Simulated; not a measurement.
**How the gradients follow the element M in Li8TiO6 and its analogues**

Method: Kohn–Sham DFT, PBE, plane waves and PAW, scalar-relativistic, 420 eV cutoff. The cells come from the Materials Project (computed, not necessarily observed phases), with the atoms as given or relaxed (PBE, cell held). Calculated pressures reach 3 GPa in size and forces 0.5 eV/Å in them. Spin–orbit coupling is left out, which moves gradients at and beside heavy atoms (Hf) by some per cent and at some sites by far more. All compounds take space group P6_3cm with the same Wyckoff sites and nearly the same cell shape, and differ in the element M (Ti, Hf, Zr). Sites are named by their Wyckoff letter. V_zz in 10²¹ V/m².

```json
{"M": "Ti", "compound": "Li8TiO6", "source": "MP, relaxed", "cell edges (Å)": "5.515, 10.674", "first shell of O on c": "1 Ti at 1.81 Å, 4 Li at 1.94–1.96 Å", "O on c: V_zz (η)": "?", "O on b: V_zz (η)": "?", "M on a: V_zz (η)": "?"}
{"M": "Hf", "compound": "Li8HfO6", "source": "MP", "cell edges (Å)": "5.723, 10.911", "first shell of O on c": "1 Hf at 1.95 Å, 4 Li at 1.96–2.00 Å", "O on c: V_zz (η)": "1.47 (0.28)", "O on b: V_zz (η)": "-0.15 (0.00)", "M on a: V_zz (η)": "17.77 (0.00)"}
{"M": "Zr", "compound": "Li8ZrO6", "source": "MP", "cell edges (Å)": "5.750, 10.906", "first shell of O on c": "4 Li at 1.97–2.00 Å, 1 Zr at 1.99 Å", "O on c: V_zz (η)": "1.50 (0.18)", "O on b: V_zz (η)": "-0.28 (0.00)", "M on a: V_zz (η)": "8.06 (0.00)"}
```

Q: Estimate the values withheld for Li8TiO6.

A: O on c: 1.11 (0.45); O on b: 0.29 (0.00); Ti on a: 3.37 (0.00).

Cost: 3 timed runs behind this (inputs of 30 atoms) needed 24 to 67 s of wall time each, on one thread of Intel Xeon 6975P-C (Granite Rapids) or Intel Xeon Platinum 8488C (Sapphire Rapids). Launch command: `dft run input.yaml --threads 1 --pin off --max-ram 2560MiB --backend cpu --events-out ev --progress --plain --runs-dir out`. The hosts were shared with other jobs. The program was a development build.
